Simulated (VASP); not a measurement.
# TiSi (Amm2) in VASP: a series of runs

Runs on TiSi. Level: PBEsol+U. Tasks: single point.

All numbers are computed with VASP 6.6.1; they aren't measurements. Logs are shortened: lines on timing, memory, paths and dates and some standing lists are left out, and cuts for length are marked.

### 1 The crystal as given

It takes space group Amm2 (No. 38, orthorhombic). The conventional cell has a = 3.799 Å, b = 3.613 Å, c = 4.279 Å, α = 90.00°, β = 90.00°, γ = 90.00°. Around Ti (site symmetry mm2) lie 8 Si at 2.62 to 2.90 Å and 4 Ti at 2.80 Å. Around Si (site symmetry mm2) lie 8 Ti at 2.62 to 2.90 Å and 4 Si at 2.80 Å.

The cell comes from a database or a generator and needn't be the stable form of this composition.

### 2 Single point, PBEsol+U

Input file INCAR:

```
SYSTEM = TiSi
  ALGO = Fast
  EDIFF = 1E-6
  ENCUT = 520
  GGA = PS
  ISIF = 2
  ISMEAR = -1
  LASPH = .TRUE.
  LCHARG = .FALSE.
  LDAU = .TRUE.
  LDAUJ = 0 0
  LDAUL = 2 -1
  LDAUPRINT = 1
  LDAUTYPE = 2
  LDAUU = 4 0
  LMAXMIX = 4
  LREAL = .FALSE.
  LWAVE = .FALSE.
  NELM = 100
  PREC = Accurate
  SIGMA = 0.05
```

Input file KPOINTS:

```
k-points
0
G
  7 10 10
  0 0 0
```

Input file POSCAR:

```
TiSi
1.0
    3.7989490000      0.0000000000      0.0000000000
    0.0000000000      1.8066970000      2.1394810000
    0.0000000000     -1.8066970000      2.1394810000
Ti Si
1 1
Direct
    0.0000000000      0.0448360000      0.0448360000
    0.5000000000      0.5566640000      0.5566640000
```

Potentials or basis: VASP PAW PBE potentials, release 64 (Ti_sv, Si).

On the command line:

```console
> cat potpaw_PBE.64/Ti_sv/POTCAR potpaw_PBE.64/Si/POTCAR > POTCAR
> mpirun -np 1 vasp_std > vasp.out
```

OUTCAR:

```text
SYSTEM = TiSi
   EDIFF = 1E-6
   ENCUT = 520
   GGA = PS
   ISIF = 2
   ISMEAR = -1
   LASPH = .TRUE.
   LREAL = .FALSE.
   NELM = 100
   PREC = Accurate

 ion  position               nearest neighbor table
   1  0.000  0.045  0.045-   2 2.62   2 2.62   2 2.62   2 2.62   2 2.82   2 2.82   2 2.90   2 2.90

   2  0.500  0.557  0.557-   1 2.62   1 2.62   1 2.62   1 2.62   1 2.82   1 2.82   1 2.90   1 2.90

  LATTYP: Found a base centered orthorhombic cell.
 ALAT       =     3.6133940000
 B/A-ratio  =     1.1841946934
 C/A-ratio  =     1.0513519976

  Lattice vectors:

 A1 = (   0.0000000000,   1.8066970000,  -2.1394810000)
 A2 = (   0.0000000000,   1.8066970000,   2.1394810000)
 A3 = (   3.7989490000,   0.0000000000,   0.0000000000)

Analysis of symmetry for initial positions (statically):
=====================================================================
 Subroutine PRICEL returns:
 Original cell was already a primitive cell.

 Routine SETGRP: Setting up the symmetry group for a
 base centered orthorhombic supercell.

 Subroutine GETGRP returns: Found  4 space group operations
 (whereof  4 operations were pure point group operations)
 out of a pool of  8 trial point group operations.

The static configuration has the point symmetry C_2v.

Analysis of symmetry for dynamics (positions and initial velocities):
=====================================================================
 Subroutine PRICEL returns:
 Original cell was already a primitive cell.

 Routine SETGRP: Setting up the symmetry group for a
 base centered orthorhombic supercell.

 Subroutine GETGRP returns: Found  4 space group operations
 (whereof  4 operations were pure point group operations)
 out of a pool of  8 trial point group operations.

The dynamic configuration has the point symmetry C_2v.

 Subroutine INISYM returns: Found  4 space group operations
 (whereof  4 operations are pure point group operations),
 and found     1 'primitive' translations

----------------------------------------------------------------------------------------

                                     Primitive cell

  volume of cell :      29.3689

  direct lattice vectors                    reciprocal lattice vectors
     3.798949000  0.000000000  0.000000000     0.263230699  0.000000000  0.000000000
     0.000000000  1.806697000  2.139481000     0.000000000  0.276748121  0.233701538
     0.000000000 -1.806697000  2.139481000     0.000000000 -0.276748121  0.233701538

  length of vectors
     3.798949000  2.800273736  2.800273736     0.263230699  0.362223593  0.362223593

  position of ions in fractional coordinates (direct lattice)
     0.000000000  0.044836000  0.044836000
     0.500000000  0.556664000  0.556664000

  ion indices of the primitive-cell ions
   primitive index   ion index
                 1           1
                 2           2

----------------------------------------------------------------------------------------

 KPOINTS: k-points

Automatic generation of k-mesh.
 Grid dimensions read from file:
 generate k-points for:    7   10   10

 Generating k-lattice:

  Cartesian coordinates                     Fractional coordinates (reciprocal lattice)
     0.037604386  0.000000000  0.000000000     0.142857143  0.000000000  0.000000000
     0.000000000  0.027674812  0.023370154     0.000000000  0.100000000  0.000000000
     0.000000000 -0.027674812  0.023370154     0.000000000  0.000000000  0.100000000

  Length of vectors
     0.037604386  0.036222359  0.036222359

  Shift w.r.t. Gamma in fractional coordinates (k-lattice)
     0.000000000  0.000000000  0.000000000

 Subroutine IBZKPT returns following result:
 ===========================================

 Found    124 irreducible k-points:

 Following reciprocal coordinates:
            Coordinates               Weight
  0.000000  0.000000  0.000000      1.000000
  0.142857  0.000000  0.000000      2.000000
  0.285714  0.000000  0.000000      2.000000
  0.428571  0.000000  0.000000      2.000000
  0.000000  0.100000  0.000000      4.000000
  0.142857  0.100000  0.000000      8.000000
[... 16 lines left out ...]
  0.285714  0.500000  0.000000      4.000000
  0.428571  0.500000  0.000000      4.000000
 [... further k-points ...]
   k-points           NKPTS =    124   k-points in BZ     NKDIM =    124   number of bands    NBANDS=     12
   number of dos      NEDOS =    301   number of ions     NIONS =      2
   total plane-waves  NPLWV =  16128
   dimension x,y,z NGX =    28 NGY =   24 NGZ =   24
   dimension x,y,z NGXF=    56 NGYF=   48 NGZF=   48
   ions per type =               1   1
   NGX,Y,Z   is equivalent  to a cutoff of  12.25, 14.25, 14.25 a.u.
   NGXF,Y,Z  is equivalent  to a cutoff of  24.51, 28.50, 28.50 a.u.
 SYSTEM =  TiSi
   PREC   = accura    normal or accurate (medium, high low for compatibility)
   ISTART =      0    job   : 0-new  1-cont  2-samecut
   ICHARG =      2    charge: 1-file 2-atom 10-const
   ISPIN  =      1    spin polarized calculation?
   LNONCOLLINEAR =      F non collinear calculations
   LSORBIT =      F    spin-orbit coupling
   LASPH  =      T    aspherical Exc in radial PAW
   ENCUT  =  520.0 eV  38.22 Ry    6.18 a.u.   7.06  5.21  5.21*2*pi/ulx,y,z
   NELM   =    100;   NELMIN=  2; NELMDL= -5     # of ELM steps
   EDIFF  = 0.1E-05   stopping-criterion for ELM
[... 8 lines left out ...]
   TEBEG  =    0.0;   TEEND  =   0.0 temperature during run
   PSTRESS=    0.0 pullay stress
   NELECT =      16.0000    total number of electrons
   NUPDOWN=      -1.0000    fix difference up-down
   EMIN   =  10.00;   EMAX   =-10.00  energy-range for DOS
   EFERMI =   0.00;   METHOD = LEGACY
   ISMEAR =    -1;   SIGMA  =   0.05  broadening in eV -4-tet -1-fermi 0-gaus
   EFERMI_NEDOS =   21; number of points for ismear=-14 and -15
   IALGO  =     68    algorithm
   IMIX   =      4    mixing-type and parameters
     AMIX     =   0.40;   BMIX     =  1.00
     AMIX_MAG =   1.60;   BMIX_MAG =  1.00
  volume/ion in A,a.u.               =      14.68        99.10
  Fermi-wavevector in a.u.,A,eV,Ry     =   1.337065  2.526686 24.323706  1.787742
  Thomas-Fermi vector in A             =   2.465642
   LORBIT       =      0    0 simple, 1 ext, 2 COOP (PROOUT), +10 PAW based schemes
 LDA+U is selected, type is set to LDAUTYPE =  2
   angular momentum for each species LDAUL =     2   -1
   U (eV)           for each species LDAUU =   4.0  0.0
   J (eV)           for each species LDAUJ =   0.0  0.0
   GGA     = PS    functional components
   LHFCALC =     F    Hartree Fock is set to
   AEXX    =    0.0000 exact exchange contribution
   IVDW    =     0    specifies the selected vdW correction
   LEPSILON=     F    determine dielectric tensor
   LRPA    =     F    only Hartree local field effects (RPA)
 non-spin polarized calculation
 RMM-DIIS sequential band-by-band and
  energy-cutoff  :      520.00
  volume of cell :       29.37
 maximum number of plane-waves:       814
   NGX = 15   NGY = 11   NGZ = 11

atom =   1  type =  1  l = 2

 onsite density matrix

spin component  1

  0.1961  0.0000  0.0000  0.0000  0.0000
  0.0000  0.3504  0.0000  0.0000  0.0000
  0.0000  0.0000  0.1542  0.0000 -0.0458
  0.0000  0.0000  0.0000  0.1244  0.0000
  0.0000  0.0000 -0.0458  0.0000  0.1381

spin component  2

  0.1961  0.0000  0.0000  0.0000  0.0000
  0.0000  0.3504  0.0000  0.0000  0.0000
  0.0000  0.0000  0.1542  0.0000 -0.0458
  0.0000  0.0000  0.0000  0.1244  0.0000
  0.0000  0.0000 -0.0458  0.0000  0.1381

 occupancies and eigenvectors

  o =  0.0996  v =  0.0000  0.0000 -0.6431  0.0000 -0.7658  0.0000  0.0000  0.0000  0.0000  0.0000      0.0000  0.0000  0.0000  0.0000  0.0000  0.0000  0.0000  0.0000  0.0000  0.0000
  o =  0.0996  v =  0.0000  0.0000  0.0000  0.0000  0.0000  0.0000  0.0000 -0.6431  0.0000 -0.7658      0.0000  0.0000  0.0000  0.0000  0.0000  0.0000  0.0000  0.0000  0.0000  0.0000
  o =  0.1244  v =  0.0000  0.0000  0.0000  1.0000  0.0000  0.0000  0.0000  0.0000  0.0000  0.0000      0.0000  0.0000  0.0000  0.0000  0.0000  0.0000  0.0000  0.0000  0.0000  0.0000
  o =  0.1244  v =  0.0000  0.0000  0.0000  0.0000  0.0000  0.0000  0.0000  0.0000  1.0000  0.0000      0.0000  0.0000  0.0000  0.0000  0.0000  0.0000  0.0000  0.0000  0.0000  0.0000
  o =  0.1927  v =  0.0000  0.0000 -0.7658  0.0000  0.6431  0.0000  0.0000  0.0000  0.0000  0.0000      0.0000  0.0000  0.0000  0.0000  0.0000  0.0000  0.0000  0.0000  0.0000  0.0000
  o =  0.1927  v =  0.0000  0.0000  0.0000  0.0000  0.0000  0.0000  0.0000 -0.7658  0.0000  0.6431      0.0000  0.0000  0.0000  0.0000  0.0000  0.0000  0.0000  0.0000  0.0000  0.0000
  o =  0.1961  v =  0.0000  0.0000  0.0000  0.0000  0.0000  1.0000  0.0000  0.0000  0.0000  0.0000      0.0000  0.0000  0.0000  0.0000  0.0000  0.0000  0.0000  0.0000  0.0000  0.0000
  o =  0.1961  v =  1.0000  0.0000  0.0000  0.0000  0.0000  0.0000  0.0000  0.0000  0.0000  0.0000      0.0000  0.0000  0.0000  0.0000  0.0000  0.0000  0.0000  0.0000  0.0000  0.0000
  o =  0.3504  v =  0.0000  1.0000  0.0000  0.0000  0.0000  0.0000  0.0000  0.0000  0.0000  0.0000      0.0000  0.0000  0.0000  0.0000  0.0000  0.0000  0.0000  0.0000  0.0000  0.0000
  o =  0.3504  v =  0.0000  0.0000  0.0000  0.0000  0.0000  0.0000  1.0000  0.0000  0.0000  0.0000      0.0000  0.0000  0.0000  0.0000  0.0000  0.0000  0.0000  0.0000  0.0000  0.0000

 number of electron      16.0000003 magnetization

 Free energy of the ion-electron system (eV)
  ---------------------------------------------------
  ext. energy  EPLUGINS =         0.00000000
  ---------------------------------------------------
  free energy    TOTEN  =       -12.24160226 eV

  energy without entropy =      -12.23390696  energy(sigma->0) =      -12.23775461

 E-fermi :  10.3005     XC(G=0): -11.8349

 val. band max:       10.2580543311   @ k =   0.2857   0.1000   0.0000
 cond. band min:      10.3008138079   @ k =   0.2857  -0.3000   0.2000
 fundamental gap:      0.0427594769
 Fermi energy:        10.3004590039

 k-point     1 :       0.0000    0.0000    0.0000
  band No.  band energies     occupation
      1     -47.1967      2.00000
      2     -23.7229      2.00000
      3     -23.2306      2.00000
      4     -23.1387      2.00000
      5      -1.5859      2.00000
      6       7.9009      2.00000
      7       8.4224      2.00000
      8       8.9728      2.00000
      9      12.1409      0.00000
     10      13.1095      0.00000
     11      15.2447      0.00000
     12      16.0840      0.00000
[... 331 lines left out ...]
 k-point    24 :       0.4286    0.5000    0.0000
  band No.  band energies     occupation
      1     -47.1292      2.00000
      2     -23.7032      2.00000
      3     -23.6845      2.00000
      4     -23.1491      2.00000
      5       2.3856      2.00000
      6       5.2166      2.00000
      7       7.3869      2.00000
      8       8.4057      2.00000
      9      11.8717      0.00000
     10      12.4518      0.00000
     11      12.7076      0.00000
     12      13.9048      0.00000

 [... further k-points ...]
[... 5 lines left out ...]
  --------------------------------------------------------------------------------------
  -------------------------------------------------------------------------------------
  Total        0.5767216      0.5751127      0.2129060      0.0000000      0.0000000      0.0000000
  in kB       31.4622340     31.3744652     11.6147848      0.0000000      0.0000000      0.0000000
  external PRESSURE =      24.8171613 kB  Pullay stress =       0.0000000 kB

 VOLUME and BASIS-vectors are now :
 -----------------------------------------------------------------------------
  energy-cutoff  :      520.00
  volume of cell :       29.37
      direct lattice vectors                 reciprocal lattice vectors
     3.798949000  0.000000000  0.000000000     0.263230699  0.000000000  0.000000000
     0.000000000  1.806697000  2.139481000     0.000000000  0.276748121  0.233701538
     0.000000000 -1.806697000  2.139481000     0.000000000 -0.276748121  0.233701538

 POSITION                                       TOTAL-FORCE (eV/Angst)
 -----------------------------------------------------------------------------------
      0.00000      0.00000      0.19185         0.000000      0.000000      0.056178
      1.89947      0.00000      2.38194         0.000000      0.000000     -0.056178
 -----------------------------------------------------------------------------------
    total drift:                               -0.000000      0.000000     -0.000066

  FREE ENERGIE OF THE ION-ELECTRON SYSTEM (eV)
  ---------------------------------------------------
  free  energy   TOTEN  =       -12.2416022583 eV

  energy  without entropy=      -12.2339069552  energy(sigma->0) =      -12.23775461
```

Wall time 86 s (1 thread of Intel Xeon Platinum 8488C (Sapphire Rapids), shared host); peak memory 0.17 GiB.

Results:

| Item | Value |
| --- | --- |
| Free energy | -12.2416 eV |
| Pressure | 2.5 GPa |
| Largest force | 0.056 eV/Å |
| Band gap on the k mesh | none (metal or under the smearing width) |

Forces in eV/Å, atoms in the order of the input:
```
Ti   0.000  0.000  0.056
Si   0.000  0.000 -0.056
```

Levels at points of the mesh, in eV from the Fermi level:
| k point | band 5 | band 6 | band 7 | band 8 | band 9 | band 10 | band 11 | band 12 |
| --- | --- | --- | --- | --- | --- | --- | --- | --- |
| (0.00, 0.00, 0.00) | -11.89 | -2.40 | -1.88 | -1.33 | 1.84 | 2.81 | 4.94 | 5.78 |
| (0.00, 0.50, 0.00) | -7.79 | -6.50 | -2.73 | -0.92 | 2.20 | 2.68 | 4.49 | 4.94 |
| (0.00, 0.50, 0.50) | -5.84 | -4.03 | -1.57 | -1.22 | -0.56 | -0.10 | 2.97 | 3.14 |

Eigenvalues of the final occupation matrices:
| site | spin | trace | eigenvalues |
| --- | --- | --- | --- |
| site 1 d | 1 | 0.96 | 0.10 0.12 0.19 0.20 0.35 |
| site 1 d | 2 | 0.96 | 0.10 0.12 0.19 0.20 0.35 |

Caveat: the PAW data sets were made with another functional, which shifts forces and pressure a little; U without spin polarisation on a metal has little footing; the U is typed as a test and isn't derived for this compound.

### 3 Single point, PBEsol+U

Changes to INCAR since step 2:

```diff
@@ -14,3 +14,3 @@
   LDAUTYPE = 2
-  LDAUU = 4 0
+  LDAUU = 5 0
   LMAXMIX = 4
```

KPOINTS is that of step 2.

POSCAR is that of step 2.

Potentials or basis: VASP PAW PBE potentials, release 64 (Ti_sv, Si).

On the command line:

```console
> cat potpaw_PBE.64/Ti_sv/POTCAR potpaw_PBE.64/Si/POTCAR > POTCAR
> mpirun -np 1 vasp_std > vasp.out
```

It took 84 s on 1 thread of Intel Xeon Platinum 8488C (Sapphire Rapids), shared host; peak memory 0.18 GiB.

Results (log left out):

```
Free energy            : -11.5106 eV
Pressure               : 4.4 GPa
Largest force          : 0.059 eV/Å
Band gap on the k mesh : none (metal or under the smearing width)
```

Forces in eV/Å, atoms in the order of the input:
```
Ti   0.000  0.000  0.059
Si   0.000  0.000 -0.059
```

Stress tensor (GPa, compression positive):
```
5.17 0.00 0.00
0.00 5.31 0.00
0.00 0.00 2.76
```

Levels at points of the mesh, in eV from the Fermi level:
```tsv
k point	band 5	band 6	band 7	band 8	band 9	band 10	band 11	band 12
(0.00, 0.00, 0.00)	-11.94	-2.38	-1.95	-1.42	1.93	2.97	4.90	5.75
(0.00, 0.50, 0.00)	-7.84	-6.55	-2.69	-0.94	2.36	2.82	4.42	4.85
(0.00, 0.50, 0.50)	-5.84	-4.08	-1.62	-1.19	-0.46	-0.02	2.92	3.23
```

Eigenvalues of the final occupation matrices:
```csv
site,spin,trace,eigenvalues
site 1 d,1,0.95,0.09 0.12 0.18 0.19 0.36
site 1 d,2,0.95,0.09 0.12 0.18 0.19 0.36
```

Caveat: the PAW data sets were made with another functional, which shifts forces and pressure a little; U without spin polarisation on a metal has little footing; the U is typed as a test and isn't derived for this compound.
